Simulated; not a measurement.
**ZrC: from pressures at one cell to lattice constants**

```
CELL_PARAMETERS angstrom
0.00000 2.35021 2.35021
2.35021 0.00000 2.35021
2.35021 2.35021 0.00000
ATOMIC_POSITIONS crystal
Zr 0.50000 0.50000 0.50000
C 0.00000 0.00000 0.00000
```

Structure: COD 1562921, as refined from experiment and not relaxed.

All-electron LAPW, scalar-relativistic.

Numerical set-up: a Γ-centred 15×15×15 k mesh, Fermi–Dirac smearing of 0.05 eV, basis error target 0.5 meV/atom, no spin polarisation.

With PBE, a Birch–Murnaghan fit over five volumes gives V0 = 13.05 Å³/atom, B0 = 222.0 GPa and B0′ = 4.05. At the listed cell (12.98 Å³/atom) the functionals give these pressures:

```json
{"functional": "PBE", "P (GPa)": "1.24"}
{"functional": "LDA", "P (GPa)": "-8.60"}
{"functional": "PBEsol", "P (GPa)": "-4.53"}
{"functional": "r²SCAN", "P (GPa)": "1.68"}
```

Problem. Taking the stiffness at this cell, B = B0 + B0′P = 227.0 GPa, to hold for all functionals, estimate each one's zero-pressure volume for this shape.

Solution. Murnaghan's form from the cell, V0 = V (1 − B0′P/B)^(−1/B0′), gives LDA 12.53, PBEsol 12.73, r²SCAN 13.08 Å³/atom, against 13.05 for PBE; in length, LDA -1.3 %, PBEsol -0.8 %, r²SCAN +0.1 % from PBE. Each functional's own stiffness differs, by 20 to 30 % at times, and the shifts of volume are uncertain by as much.

Problem. A second PBEsol run at V/V(cell) = 0.96 gives 5.13 GPa. Use both PBEsol points to improve its estimate.

Solution. The mean modulus over that step is −ΔP/Δln V = 237 GPa. A Murnaghan curve with the same B0′ through both points has B0 = 236 GPa and V0 = 12.72 Å³/atom, which confirms the first estimate of 12.73.

Problem. A second r²SCAN run at V/V(cell) = 0.96 gives 12.13 GPa. Use both r²SCAN points to improve its estimate.

Solution. The mean modulus over that step is −ΔP/Δln V = 256 GPa. A Murnaghan curve with the same B0′ through both points has B0 = 229 GPa and V0 = 13.08 Å³/atom, which confirms the first estimate of 13.08.

Timing: 10 timed runs behind this (inputs of 2 atoms) took 16 to 29 s of wall time each (median 24 s), on one thread of Arm Neoverse V1 or Arm Neoverse V2. Launch command: `dft run input.yaml --threads 1 --pin off --max-ram 2048MiB --backend cpu --events-out ev --progress --plain --runs-dir out`. The hosts were shared, so the times are rough. The program was a development build.
